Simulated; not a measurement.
## H$_{2}$O: short molecular dynamics at 2600 K

All numbers below come from DFT PBEsol, scalar-relativistic, plane waves, PAW. Settings: plane waves to 420 eV, k-mesh 2×2×2 (shifted by 0.5, 0.5, 0.5 steps), Fermi–Dirac smearing 0.22 eV. The mesh is coarse. No spin polarisation.

18 atoms, starting at 1.10 times the perfect crystal's volume (space group P4_2nm, the cell as given, not relaxed at this level); constant energy, velocities drawn at 2600 K, fixed cell; 150 steps of 0.5 fs. The run is short and not equilibrated.

First frame:

```
CELL_PARAMETERS angstrom
0.00000 -3.45617 3.34453
-3.45617 0.00000 3.34453
-3.45617 -3.45617 -3.34453
ATOMIC_POSITIONS crystal
H 0.33031 0.33031 0.33502
H 0.66364 0.66364 0.00169
H 0.99697 0.99697 0.66836
H 0.22009 0.22009 0.11458
H 0.55342 0.55342 0.78125
H 0.88675 0.88675 0.44792
H 0.10719 0.77654 0.05814
H 0.44053 0.10987 0.72480
H 0.77386 0.44320 0.39147
H 0.77654 0.10719 0.05814
H 0.10987 0.44053 0.72480
H 0.44320 0.77386 0.39147
O 0.33627 0.33627 0.66373
O 0.66961 0.66961 0.33039
O 0.00294 0.00294 0.99706
O 0.33627 0.33627 0.16373
O 0.66961 0.66961 0.83039
O 0.00294 0.00294 0.49706
```

```
Mean temperature over the second half                                                                                                                                                                                                                                                   : 1132 K
Mean pressure over the second half (kinetic part included)                                                                                                                                                                                                                              : 8.6 GPa
Mean potential energy above the perfect crystal (as given, at volume ratio 1; besides heat the difference comes from the volume, 10 % larger, and the crystal's own forces of up to 0.67 eV/Å and pressure of 2.8 GPa; its own run had another smearing, without effect beside its gap) : 189 meV/atom
Drift of the conserved energy over the run                                                                                                                                                                                                                                              : 0.8 meV/atom
Mean-square drift of H from first to last step (mean shift of all atoms removed)                                                                                                                                                                                                        : 2.18 Å²
Mean-square drift of O from first to last step (mean shift of all atoms removed)                                                                                                                                                                                                        : 0.67 Å²
```

Pair distribution functions g(r), second half of the run, up to half the cell's height:

| r (Å) | H-H | H-O |
| --- | --- | --- |
| 1.05 | 0.0 | 6.8 |
| 1.15 | 0.0 | 0.8 |
| 1.25 | 0.0 | 0.1 |
| 1.35 | 0.2 | 0.4 |
| 1.45 | 1.0 | 0.6 |
| 1.55 | 1.1 | 0.7 |
| 1.65 | 1.4 | 0.3 |
| 1.75 | 0.6 | 0.8 |
| 1.85 | 1.0 | 0.7 |
| 1.95 | 1.1 | 0.8 |
| 2.05 | 1.3 | 0.6 |

Along the run (potential energy from its first value; pressure with the kinetic part):

```csv
t (fs),T (K),ΔE_pot (meV/atom),P (GPa)
0.0,2600,0.0,-1.6
3.0,1844,93.7,-3.8
6.0,1870,89.6,0.2
9.0,1743,105.2,7.6
12.0,1286,162.0,1.7
15.0,1422,144.4,-0.4
18.0,1216,170.0,9.6
21.0,1402,147.0,5.5
24.0,1337,155.0,1.4
27.0,1273,163.1,8.4
30.0,1330,155.9,8.2
33.0,1319,157.4,2.6
36.0,1295,160.2,6.8
39.0,1280,161.7,9.1
42.0,1023,193.3,6.6
45.0,1130,180.0,7.4
48.0,1058,189.4,13.0
51.0,1262,163.9,9.4
54.0,1098,183.9,5.5
57.0,1092,184.7,7.5
60.0,1289,160.3,10.7
63.0,1098,183.9,9.6
66.0,1036,191.6,7.6
69.0,1223,168.7,9.2
72.0,1100,184.3,9.6
75.0,1111,182.6,4.6
```

Cost: 1 run of about 2.8 core-minutes (earlier runs that led there not counted), on Intel Xeon 6975P-C (Granite Rapids) (shared hosts).